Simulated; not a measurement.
Two runs on ThH2

The geometry is COD entry 2310939, unchecked; take it as a test cell.

First run: DFT, PBE, all-electron LAPW, Dirac equation with spin-orbit coupling.

Command: `dft run input.yaml --threads 1 --pin off --max-ram 4096MiB --backend cpu --events-out ev --progress --plain --runs-dir out` The run took 110 s on 1 thread of Arm Neoverse V2 (shared host), peak memory 0.5 GiB.

```yaml
crystal:
  lattice:
    - [-2.05, 2.05, 2.515]
    - [2.05, -2.05, 2.515]
    - [2.05, 2.05, -2.515]
  atoms:
    - { symbol: Th, position: [0.0, 0.0, 0.0] }
    - { symbol: H, position: [0.75, 0.25, 0.5] }
    - { symbol: H, position: [0.25, 0.75, 0.5] }
kpoints:
  mp_grid: { grid: [9, 9, 9] }
  band_path:
    path:
      - [0.0, 0.0, 0.0]
      - [0.0, 0.0, 0.5]
      - [0.25, 0.25, 0.25]
      - [0.0, 0.5, 0.0]
      - [0.0, 0.0, 0.0]
      - [0.5, 0.5, -0.5]
      - [0.4161008106, 0.5838991894, -0.4161008106]
      - [-0.4161008106, 0.4161008106, 0.4161008106]
      - [0.0, 0.0, 0.0]
    npoints: 5
scf:
  occupations: { method: fermi_dirac, width: 0.02 }
hamiltonian:
  xc: pbe
  pseudopotentials: { kind: all_electron, lapw: { basis_error: 0.001 } }
output:
  forces: true
  stress: true
  eigenvalues: true
magnetization:
  noncollinear: true
  spin_orbit: true
```

Result: converged; pressure -3.53 GPa; no gap on the k mesh; 10 SCF iterations.

The input is then changed:

```diff
@@ -27,4 +27,5 @@
   xc: pbe
   pseudopotentials: { kind: all_electron, lapw: { basis_error: 0.001 } }
+  dispersion: d3bjatm
 output:
   forces: true
```

Problem. What does the second run give?

Solution. It converged; pressure -5.62 GPa; no gap on the k mesh; 10 SCF iterations.

The results part of its log:

```
SCF 1 converged in 10 iterations: F = -721756.122282 eV  dr2 = 5.08e-9
NSCF: frozen V_eff on 41 k-points
SCF converged after 10 iterations
Magnetization: |M| = 0.0000 μB,  M = (+0.0000, +0.0000, +0.0000) μB
Absolute magnetization: 0.0000 μB (∫|m|)
  site 0: m = (+0.0000, +0.0000, +0.0000) μB, |m| = 0.0000 μB  (R = 1.54 Å)
  site 1: m = (+0.0000, +0.0000, +0.0000) μB, |m| = 0.0000 μB  (R = 0.86 Å)
  site 2: m = (+0.0000, +0.0000, +0.0000) μB, |m| = 0.0000 μB  (R = 0.86 Å)
Free energy (F): -721756.122282 eV
Harris-Foulkes:  -721756.122282 eV  (|F-HF|=1.05e-9)
Internal energy: -721756.120734 eV  (E = F + TS)
E sigma→0 (E₀):  -721756.121508 eV
Entropy (-TS):   -0.001548 eV (-0.516 meV/atom)
Fermi energy:    16.570588 eV
--- Per-component energies (eV) ---
  E_band       = -2201.815389
  E_kinetic    = 872843.896146
  E_xc         = -12527.069817
  E_electrostatic = -1582072.357948  (all electrons and nuclei)
  E_disp       = -0.589114  (pairwise vdW)
  E_smearing   = -0.001548  (= −TS)
  E_closure    = 0.000000  (closes the sum)
  Σ components = -721756.122282   (vs F -721756.122282, Δ=0.00e0)
  Basis errors (estimates in eV, not in F): energy 5.7e-4 per atom: plane waves 5.3e-4 (3.1e-4 summed), levels above the bands 3.7e-38, relativity 1.5e-7, radial functions 4.1e-5, core shells 3.5e-7; eigenvalues (radial functions only) 2.6e-6; not estimated: angular momenta, meshes, grids; target (lapw.basis_error) 1.0e-3; muffin-tin radii H 0.863 Å, Th 1.542 Å
--- Forces (eV/Å), atoms counted from 1 ---
  atom   1  Th    -0.00000000     0.00000000     0.00000000
  atom   2  H      0.00000000    -0.00000000    -0.00000000
  atom   3  H     -0.00000000     0.00000000     0.00000000
  max |Σ_I F_I| component: 8.67e-19 eV/Å
--- Stress (GPa, compression-positive) ---
       -5.728667       0.000000       0.000000
        0.000000      -5.728667      -0.000000
        0.000000      -0.000000      -5.414163
  P = ⅓ Tr σ = -5.6238 GPa (-56.238 kbar)
--- Band table (eV; the first three rows and the last of 75) ---
  k-point 0: bands = ["-258.7568", "-258.7568", "-201.7931", "-201.7931", "-155.4206", "-155.4206", "-155.4160", "-155.4160", "-71.7784", "-71.7784", "-71.7750", "-71.7750", "-64.9669", "-64.9669", "-64.9555", "-64.9555", "-64.9486", "-64.9486", "-23.3501", "-23.3501", "-6.7987", "-6.7987", "1.1234", "1.1234", "1.1612", "1.1612", "8.5144", "8.5144", "12.8421", "12.8421", "16.4128", "16.4128", "16.5933", "16.5933", "17.4686", "17.4686", "17.5854", "17.5854", "17.7141", "17.7141"]
  k-point 1: bands = ["-258.7568", "-258.7568", "-201.7931", "-201.7931", "-155.4206", "-155.4206", "-155.4160", "-155.4160", "-71.7784", "-71.7784", "-71.7750", "-71.7750", "-64.9668", "-64.9668", "-64.9555", "-64.9555", "-64.9486", "-64.9486", "-23.3387", "-23.3387", "-6.8364", "-6.8364", "0.9334", "0.9334", "1.0983", "1.0983", "8.9721", "8.9721", "12.4642", "12.4642", "16.7122", "16.7122", "16.9459", "16.9459", "17.0793", "17.0793", "17.3824", "17.3824", "17.9217", "17.9217"]
  k-point 2: bands = ["-258.7568", "-258.7568", "-201.7931", "-201.7931", "-155.4206", "-155.4206", "-155.4160", "-155.4160", "-71.7784", "-71.7784", "-71.7750", "-71.7750", "-64.9668", "-64.9668", "-64.9554", "-64.9554", "-64.9486", "-64.9486", "-23.3097", "-23.3097", "-6.9311", "-6.9311", "0.4965", "0.4965", "0.9675", "0.9675", "10.1300", "10.1300", "11.7666", "11.7666", "15.8595", "15.8595", "17.2866", "17.2866", "17.3816", "17.3816", "17.7801", "17.7801", "18.2021", "18.2021"]
  k-point 74: bands = ["-258.7568", "-258.7568", "-201.7931", "-201.7931", "-155.4206", "-155.4206", "-155.4160", "-155.4160", "-71.7783", "-71.7783", "-71.7749", "-71.7749", "-64.9666", "-64.9666", "-64.9554", "-64.9554", "-64.9484", "-64.9484", "-23.2174", "-23.2174", "-7.1803", "-7.1803", "-0.1154", "-0.1154", "0.3495", "0.3495", "10.0828", "10.0828", "13.4686", "13.4686", "13.9666", "13.9666", "17.7607", "17.7607", "17.8081", "17.8081", "17.8302", "17.8302", "18.8857", "18.8857"]
```
